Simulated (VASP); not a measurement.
# GaP: molecular dynamics at constant energy

GaP, R-3m (no. 166), 8 atoms in the cell. PBE, molecular dynamics; PAW potentials Ga, P (PBE set).

Ensemble: NVE; Starting temperature (K): 1000.

## Input

INCAR:
```
SYSTEM = GaP
GGA      = PE             ! functional
PREC     = Normal         ! precision mode
ENCUT    = 260            ! plane-wave cutoff, eV
EDIFF    = 1E-6           ! SCF threshold, eV
NELMIN   = 4            
NELM     = 60             ! most SCF steps
ALGO     = Normal         ! electronic algorithm
LREAL    = Auto         
LASPH    = .TRUE.         ! aspherical terms in the spheres
ISMEAR   = 0              ! smearing method
SIGMA    = 0.05           ! smearing width, eV
ISYM     = 0            
LWAVE    = .FALSE.        ! write WAVECAR
LCHARG   = .FALSE.        ! write CHGCAR
IBRION   = 0              ! ionic algorithm
NSW      = 60             ! ionic steps
POTIM    = 2.0            ! step
TEBEG    = 1000         
ISIF     = 2              ! what is computed and relaxed
RANDOM_SEED= 119911 0 0   
MDALGO   = 2            
SMASS    = -3           
KPAR     = 2             
```

KPOINTS:
```
k-points
0
Gamma
  3 3 2
```

POSCAR:
```
GaP
1.0
    1.9430151755      1.1218003346      6.4308101003
   -1.9430151755      1.1218003346      6.4308101003
    0.0000000000     -4.4872013384     12.8616202006
Ga P
4 4
Direct
    0.5646280000      0.5646280000      0.2823140000
    0.5646280000      0.5646280000      0.7823140000
    0.4353720000      0.4353720000      0.2176860000
    0.4353720000      0.4353720000      0.7176860000
    0.9426110000      0.9426110000      0.4713055000
    0.9426110000      0.9426110000      0.9713055000
    0.0573890000      0.0573890000      0.0286945000
    0.0573890000      0.0573890000      0.5286945000
```

Commands:
```
cat potpaw_PBE.64/Ga/POTCAR potpaw_PBE.64/P/POTCAR > POTCAR
mpirun -np 2 vasp_std > vasp.out
```

## Result

- Rise of the mean potential energy above the start (meV/atom): 56.4
- Mean temperature (K): 508
- Standard error of the mean temperature (K): 30.7
- Electronic steps per ionic step after the first: 4.1

Course of the run:

| Time (fs) | Temperature (K) | Potential energy less the first (meV/atom) |
|---|---|---|
| 2 | 1004 | 0.0 |
| 12 | 667 | 38.3 |
| 20 | 254 | 85.4 |
| 30 | 240 | 86.7 |
| 38 | 483 | 59.2 |
| 48 | 693 | 35.4 |
| 56 | 637 | 41.8 |
| 66 | 446 | 63.4 |
| 74 | 417 | 66.8 |
| 84 | 470 | 60.6 |
| 92 | 420 | 66.4 |
| 102 | 515 | 55.5 |
| 110 | 581 | 47.9 |
| 120 | 389 | 69.8 |

The mean temperature lies below the starting 1000 K, since the atoms start on their sites and part of their kinetic energy turns into potential energy.

REPORT:
```
MDALGO =   2
               SCALING =       0
                 CNEXP =     9.000   14.000
           RANDOM_SEED =            119911                0                0

   original number of atomic DOF:         21
   number of independent constraints:      0
   number of active DOF:                  21

========================================
         MD step No.       1
========================================

  Atomic velocities initialized by STEP_tb

  >Energies
                    E_tot             E_pot             E_kin               EPS                ES
   e_b>   -0.34171629E+02   -0.35080488E+02    0.90885864E+00    0.00000000E+00    0.00000000E+00

  >Temperature
               T_sim     T_inst
   tmprt>   1000.000   1004.457

  >Thermostat:
           s(n+1) sdot(n+1)      s(n)   sdot(n)        Qs
   s_b>   0.00000   0.00000   0.00000   0.00000  -3.00000

           RANDOM_SEED =            119911               48                0

[... steps left out ...]

========================================
         MD step No.      60
========================================

  >Energies
                    E_tot             E_pot             E_kin               EPS                ES
   e_b>   -0.34169466E+02   -0.34521886E+02    0.35241979E+00    0.00000000E+00    0.00000000E+00

  >Temperature
               T_sim     T_inst
   tmprt>   1000.000    389.489

  >Thermostat:
           s(n+1) sdot(n+1)      s(n)   sdot(n)        Qs
   s_b>   0.00000   0.00000   0.00000   0.00000  -3.00000

           RANDOM_SEED =            119911               48                0
```

OSZICAR:
```
N       E                     dE             d eps       ncg     rms          rms(c)
DAV:   1     0.742720270633E+02    0.74272E+02   -0.81027E+03   420   0.713E+02
DAV:   2    -0.294524543838E+02   -0.10372E+03   -0.97715E+02   555   0.143E+02
DAV:   3    -0.356198902812E+02   -0.61674E+01   -0.60434E+01   536   0.369E+01
DAV:   4    -0.357717328407E+02   -0.15184E+00   -0.15112E+00   539   0.629E+00
DAV:   5    -0.357758854849E+02   -0.41526E-02   -0.41494E-02   516   0.924E-01    0.107E+01
DAV:   6    -0.352310432484E+02    0.54484E+00   -0.75469E-01   518   0.368E+00    0.658E+00
DAV:   7    -0.350822725146E+02    0.14877E+00   -0.53761E-01   539   0.333E+00    0.124E+00
DAV:   8    -0.350787923999E+02    0.34801E-02   -0.41050E-02   495   0.100E+00    0.294E-01
DAV:   9    -0.350799276772E+02   -0.11353E-02   -0.60680E-03   531   0.385E-01    0.112E-01
DAV:  10    -0.350802842743E+02   -0.35660E-03   -0.52929E-04   501   0.124E-01    0.440E-02
DAV:  11    -0.350804673847E+02   -0.18311E-03   -0.20864E-04   495   0.817E-02    0.186E-02
DAV:  12    -0.350804862681E+02   -0.18883E-04   -0.27329E-05   505   0.295E-02    0.103E-02
[... left out ...]
     58 T=   475. E= -.34170218E+02 F= -.34600063E+02 E0= -.34600063E+02  EK= 0.42985E+00 SP= 0.00E+00 SK= 0.00E+00
     59 T=   429. E= -.34169830E+02 F= -.34558184E+02 E0= -.34558184E+02  EK= 0.38835E+00 SP= 0.00E+00 SK= 0.00E+00
[... last step whole ...]
       N       E                     dE             d eps       ncg     rms          rms(c)
DAV:   1    -0.345218693140E+02    0.36315E-01   -0.89978E-05   710   0.123E+00    0.197E-02
DAV:   2    -0.345218860880E+02   -0.16774E-04   -0.18018E-04   480   0.769E-02    0.105E-02
DAV:   3    -0.345218860631E+02    0.24947E-07   -0.29462E-06   435   0.112E-02    0.649E-03
DAV:   4    -0.345218858776E+02    0.18548E-06   -0.50056E-07   340   0.445E-03
     60 T=   389. E= -.34169466E+02 F= -.34521886E+02 E0= -.34521886E+02  EK= 0.35242E+00 SP= 0.00E+00 SK= 0.00E+00
```

Limits: 120 fs of 8 atoms are too short for converged averages; the cell is only 3.3 Å across, so each atom moves in step with near copies of itself.

VASP 6.6.1 took 352 s on 2 cores (AMD EPYC 7R13 (Zen 3)), a shared host.
